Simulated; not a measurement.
# GaAs (P6_3mc): notebook

The runs below take GaAs through single point, relaxation of cell and atoms, with PBE, LDA.

All numbers are computed with an electronic-structure code; they aren't measurements. Logs are shortened: lines on timing, memory, paths and dates and some standing lists are left out, and cuts for length are marked.

## Step 1: The structure

The structure is hexagonal, space group P6_3mc (No. 186). Conventional cell: a = 3.994 Å, b = 3.994 Å, c = 6.586 Å, α = 90.00°, β = 90.00°, γ = 120.00°. Around As (site symmetry 3m) lie 4 Ga at 2.45 to 2.46 Å. Ga (site symmetry 3m) has 4 As at 2.45 to 2.46 Å as nearest neighbours.

Measurements of this composition are mostly on another form, of space group No. 216.

## Step 2: Single point, PBE

File input.yaml:

```yaml
crystal:
  lattice:
    - [3.9935904432, 0.0, 0.0]
    - [-1.9967952216, 3.4585507761, 0.0]
    - [0.0, 0.0, 6.58610919]
  atoms:
    - { symbol: As, position: [0.6666666667, 0.3333333333, 0.8740159] }
    - { symbol: As, position: [0.3333333333, 0.6666666667, 0.3740159] }
    - { symbol: Ga, position: [0.6666666667, 0.3333333333, 0.4999841] }
    - { symbol: Ga, position: [0.3333333333, 0.6666666667, 0.9999841] }
hamiltonian:
  xc: pbe
  pseudopotentials: { kind: paw }
kpoints:
  mp_grid: { grid: [8, 8, 4] }
scf:
  occupations: { method: gaussian, width: 0.012 }
output:
  forces: true
  stress: true
  eigenvalues: true
  write_density: true
  write_potential: true
  elf: true
  volumetric_format: npy
```

Potentials or basis: built-in PAW.

Command:

```sh
$ dft run input.yaml --threads 2 --pin off --max-ram 5632MiB --backend cpu --events-out ev --progress --plain --runs-dir out
```

The log of the run:

```text
Warning: RAYON_NUM_THREADS=2 ignored (pool sized by the plan → 2); use --threads N
Engine: dft, x86_64-unknown-linux-gnu
Pseudopotentials: kind: paw
Pseudopotential: As, paw, valence charge 15, recommended cutoff 420 eV (normal), As.paw
Pseudopotential: Ga, paw, valence charge 13, recommended cutoff 420 eV (normal), Ga.paw
Functional definition: PBE
  parameter kappa = 0.804
  parameter beta = 0.06672455060314922
  exchange = pbe_x(kappa = kappa, mu = beta*pi^2/3)
  correlation = pbe_c(beta = beta)
Crystal: 4 atoms, lattice volume = 90.968 Å³
Basis set: ecut = 420 eV, 1763 PW (Γ), exchange–correlation on 54×54×90 points (8 copies of the dense FFT grid, shifted against one another)
Bands: 34, of which v1, the nominal top of the filled ones, is band 28 counted from 1 (27 counted from 0)
Symmetry: 12 space group operations
Space group: P63mc (ITA 186), of the structure as read, at distance tolerance 4.5e-5 Å
k-points: 30 of 256 (time reversal used)
Non-local potential: As, projectors of the file, l = 0: 2, l = 1: 2, l = 2: 3, l = 3: 1
Non-local potential: Ga, projectors of the file, l = 0: 2, l = 1: 2, l = 2: 3, l = 3: 1
PAW form: soft (Blöchl's): semilocal exchange-correlation on the pseudo side does not see the compensation charge
PAW one-centre angular grid: As, 590 points (default); XC on 64 Gauss nodes
PAW one-centre angular grid: Ga, 590 points (default); XC on 64 Gauss nodes
Initial density: superposition of atomic densities (neutral atoms: chi_scale 0, normalization atom), corrected by the library's trained network
Initial wavefunctions: pseudopotential atomic-orbital guess
Functional: x = pbe(κ = 0.804, μ = 0.2195149727645171), c = pbe(β = 0.06672455060314922)
SCF iter   1: F=—  HF=-17279.639769 eV  |F-HF|=—  |Δ(HF+E_count)|=         —  Δρ=1.58e-3  dr2=3.67e-3  ethr=1.77e-3  ⟨swp⟩=6.1  Hψ=3798  notcnv=0
preconditioner: auto → Resta (q_TF=auto, 2.516 Å⁻¹)  ε∞=3.5  [insulator: Δε(μ)=0.461 eV  Ē_g=14.629 eV  σ=0.012 eV  W_gap=1.00  n_scr=22 (ndim 8)  ℏωp=23.4 eV  f_vac=0.083  D(μ)=0.00/eV (n_scr^D=0)  ε∞_Penn≈3.5]
SCF iter   2: F=—  HF=-17279.637759 eV  |F-HF|=—  |Δ(HF+E_count)|=   2.01e-3  Δρ=8.71e-4  dr2=8.43e-4  ethr=6.55e-6  ⟨swp⟩=2.0  Hψ=1937  notcnv=0  defer=43
SCF iter   3: F=—  HF=-17279.637625 eV  |F-HF|=—  |Δ(HF+E_count)|=   1.34e-4  Δρ=3.71e-4  dr2=2.02e-4  ethr=1.51e-6  ⟨swp⟩=2.0  Hψ=1654  notcnv=0  defer=43
SCF iter   4: F=—  HF=-17279.637659 eV  |F-HF|=—  |Δ(HF+E_count)|=   3.38e-5  Δρ=1.60e-4  dr2=2.46e-5  ethr=3.61e-7  ⟨swp⟩=2.0  Hψ=1248  notcnv=0  defer=43
SCF iter   5: F=—  HF=-17279.637664 eV  |F-HF|=—  |Δ(HF+E_count)|=   5.39e-6  Δρ=4.35e-5  dr2=2.07e-6  ethr=4.39e-8  ⟨swp⟩=2.0  Hψ=1517  notcnv=0  defer=43
SCF iter   6: F=-17279.637666 eV  HF=-17279.637666 eV  |F-HF|=6.68e-8  |Δ(HF+E_count)|=   1.57e-6  Δρ=8.94e-6  dr2=6.79e-8  ethr=1.79e-10  ⟨swp⟩=9.4  Hψ=7206  notcnv=0
SCF 1 converged in 6 iterations: F = -17279.637666 eV  dr2 = 6.79e-8
SCF converged after 6 iterations
Free energy (F): -17279.637666 eV
Harris-Foulkes:  -17279.637666 eV  (|F-HF|=6.68e-8)
Internal energy: -17279.637666 eV  (E = F + TS)
E sigma→0 (E₀):  -17279.637666 eV
Fermi energy:    8.423406 eV
--- Per-component energies (eV) ---
  E_band       = -628.320501
  E_kinetic    = 438.632489
  E_local      = -7865.045865  (includes V_loc(G=0)·N_el)
  E_nonlocal   = -491.425401
  E_hartree    = 3961.894635
  E_xc         = -296.765170
  E_vxc        = -274.767530  (∫ρ·V_xc dr)
  E_paw        = -7648.781413  (= ΣΔE_a)
  E_vpaw       = -359.511491  (= ΣTr[D̂ρ^β])
  E_aug_tail   = -0.000242  (compensation charges beyond the density's cutoff)
  E_ewald      = -5378.146699
  E_smearing   = -0.000000  (= −TS)
  E_closure    = 0.000000  (closes the sum)
  Σ components = -17279.637666   (vs F -17279.637666, Δ=0.00e0)
--- Forces (eV/Å), atoms counted from 1 ---
  atom   1  As    -0.00000000     0.00000000    -0.01396642
  atom   2  As    -0.00000000    -0.00000000    -0.01396642
  atom   3  Ga     0.00000000     0.00000000     0.01395417
  atom   4  Ga     0.00000000    -0.00000000     0.01395417
  max |Σ_I F_I| component: 2.45e-5 eV/Å
--- Stress (GPa, compression-positive) ---
        2.780520       0.000000      -0.000000
        0.000000       2.780520      -0.000000
        0.000000       0.000000       2.662131
  P = ⅓ Tr σ = 2.7411 GPa (27.411 kbar)
--- Band table (eV; the first three rows and the last of 30) ---
  k-point 0: bands = ["-27.0336", "-27.0334", "-27.0305", "-27.0305", "-27.0300", "-27.0300", "-27.0217", "-27.0217", "-27.0212", "-27.0212", "-6.7627", "-6.6843", "-6.6811", "-6.6811", "-6.6685", "-6.6685", "-6.6133", "-6.6133", "-6.6012", "-6.6012", "-4.5961", "-2.8694", "1.4874", "6.9441", "6.9441", "8.0054", "8.1886", "8.1886", "8.6580", "8.8985", "11.6801", "11.6801", "12.0444", "13.5805"]
  k-point 1: bands = ["-27.0336", "-27.0334", "-27.0304", "-27.0304", "-27.0301", "-27.0301", "-27.0216", "-27.0216", "-27.0212", "-27.0212", "-6.7521", "-6.6969", "-6.6797", "-6.6797", "-6.6707", "-6.6707", "-6.6112", "-6.6112", "-6.6027", "-6.6027", "-4.4175", "-3.2486", "2.2212", "6.0581", "7.0892", "7.0892", "7.9537", "7.9537", "9.0932", "9.9411", "11.9137", "11.9137", "12.1720", "13.1992"]
  k-point 2: bands = ["-27.0335", "-27.0335", "-27.0303", "-27.0303", "-27.0303", "-27.0303", "-27.0214", "-27.0214", "-27.0214", "-27.0214", "-6.7255", "-6.7255", "-6.6756", "-6.6756", "-6.6756", "-6.6756", "-6.6066", "-6.6066", "-6.6066", "-6.6066", "-3.9176", "-3.9176", "3.9274", "3.9274", "7.4799", "7.4799", "7.4799", "7.4799", "9.6253", "9.6253", "12.4936", "12.4936", "12.4936", "12.4936"]
  k-point 29: bands = ["-27.0328", "-27.0328", "-27.0302", "-27.0302", "-27.0299", "-27.0299", "-27.0213", "-27.0213", "-27.0209", "-27.0209", "-6.7764", "-6.7764", "-6.6539", "-6.6539", "-6.6523", "-6.6523", "-6.6126", "-6.6126", "-6.6068", "-6.6068", "-2.3165", "-2.3165", "1.4851", "1.4851", "4.5135", "4.5135", "6.4019", "6.4019", "10.2235", "10.2235", "12.9788", "12.9788", "13.6814", "13.6814"]
```

rho_z.tsv:

```text
# z_ang	rho[e/angstrom^3]
# format = dft-planar-average/11
# lattice	3.993590443	0.000000000	0.000000000
# lattice	-1.996795222	3.458550776	0.000000000
# lattice	0.000000000	0.000000000	6.586109190
# sites	4
# site	33	1.996795222	1.152850259	5.756364151
# site	33	0.000000000	2.305700517	2.463309556
# site	31	1.996795222	1.152850259	3.292949876
# site	31	0.000000000	2.305700517	6.586004471
0.000000	1.405755e0
0.146358	1.136417e0
0.292716	6.743410e-1
0.439074	3.507951e-1
0.585432	2.021437e-1
0.731790	1.394333e-1
[... 37 lines left out ...]
6.293393	9.393256e-1
6.439751	1.244472e0
```

v_z.tsv:

```text
# z_ang	v_es[eV]	v_tot[eV]
# format = dft-planar-average/11
# xc	pbe
# density_cutoff_ev	1680
# datasets	As=:simpson_from_first_knot:soft	Ga=:simpson_from_first_knot:soft
# lattice	3.993590443	0.000000000	0.000000000
# lattice	-1.996795222	3.458550776	0.000000000
# lattice	0.000000000	0.000000000	6.586109190
# sites	4
# site	33	1.996795222	1.152850259	5.756364151
# site	33	0.000000000	2.305700517	2.463309556
# site	31	1.996795222	1.152850259	3.292949876
# site	31	0.000000000	2.305700517	6.586004471
0.000000	2.500163e0	-8.552561e0
0.146358	3.631926e0	-6.858795e0
0.292716	4.651570e0	-5.140295e0
0.439074	5.650485e0	-3.332807e0
0.585432	6.790176e0	-1.346422e0
0.731790	8.061168e0	6.624933e-1
[... 37 lines left out ...]
6.293393	1.443526e0	-1.023929e1
6.439751	1.620634e0	-9.824930e0
```

It took 6.6 s on 2 threads of Intel Xeon at 2.50GHz (Skylake/Cascade Lake), shared host; peak memory 0.41 GiB.

What came out:

| Quantity | Value |
| --- | --- |
| Free energy | -17279.6377 eV |
| Pressure | 2.7 GPa |
| Largest force | 0.014 eV/Å |
| Band gap on the k mesh | 0.47 eV, direct |

Forces on the atoms (eV/Å):
```
As   0.000  0.000 -0.014
As   0.000  0.000 -0.014
Ga   0.000  0.000  0.014
Ga   0.000  0.000  0.014
```

A k mesh can miss the band edges. Expect the measured gap to be larger: semilocal functionals such as PBE lack the derivative discontinuity.

## Step 3: Relaxation of cell and atoms, LDA

Edit input.yaml of step 2 so:

```diff
@@ -11,3 +11,3 @@
 hamiltonian:
-  xc: pbe
+  xc: lda
   pseudopotentials: { kind: paw }
@@ -16,3 +16,3 @@
 scf:
-  occupations: { method: gaussian, width: 0.012 }
+  occupations: { method: fermi_dirac, width: 0.05 }
 output:
@@ -20,6 +20,5 @@
   stress: true
-  eigenvalues: true
-  write_density: true
-  write_potential: true
-  elf: true
-  volumetric_format: npy
+relax:
+  f_tol: 0.01
+  max_steps: 40
+  cell: { stress_tol: 0.05 }
```

Potentials or basis: built-in PAW.

Command:

```sh
$ dft run input.yaml --threads 2 --pin off --max-ram 5632MiB --backend cpu --events-out ev --progress --plain --runs-dir out
```

It took 20 s on 2 threads of Intel Xeon at 2.50GHz (Skylake/Cascade Lake), shared host; peak memory 0.4 GiB.

The run converged. Its results:

```yaml
Free_energy: -16962.5448 eV
Relaxed_volume: 21.96 Å³/atom
Relaxed_cell: a = 3.947 Å, b = 3.947 Å, c = 6.510 Å, α = 90.00°, β = 90.00°, γ = 120.00°
Space_group_after_relaxing_to_0.05_Å: P6_3mc (No. 186)
Energy_gained_by_relaxing: 5.9 meV/atom
Ionic_steps: 4
Pressure_after_relaxing: 0.0 GPa
Band_gap_on_the_k_mesh: 0.50 eV
```

The path:
| step | energy change (eV) | largest force (eV/Å) | volume (Å³) |
| --- | --- | --- | --- |
| 1 | 0.0000 | 0.0003 | 90.97 |
| 2 | -0.0236 | 0.0022 | 88.32 |
| 3 | -0.0242 | 0.0017 | 87.84 |
| 4 | -0.0236 | 0.0017 | 87.84 |

Final structure:
```cif
data_structure
_symmetry_space_group_name_H-M 'P 1'
_symmetry_Int_Tables_number 1
_cell_length_a 3.9474
_cell_length_b 3.9474
_cell_length_c 6.5097
_cell_angle_alpha 90.000
_cell_angle_beta 90.000
_cell_angle_gamma 120.000
_cell_volume 87.84
loop_
_atom_site_label
_atom_site_type_symbol
_atom_site_fract_x
_atom_site_fract_y
_atom_site_fract_z
_atom_site_occupancy
As1 As 0.66667 0.33333 0.87391 1
As2 As 0.33333 0.66667 0.37391 1
Ga1 Ga 0.66667 0.33333 0.50009 1
Ga2 Ga 0.33333 0.66667 0.00009 1
```

Caveat: the plane-wave basis is chosen anew once the cell has moved, so the energies of steps on either side of that aren't comparable; the PAW data sets come from PBE, with cores solved anew for the run's functional, which leaves a small shift of forces and pressure.
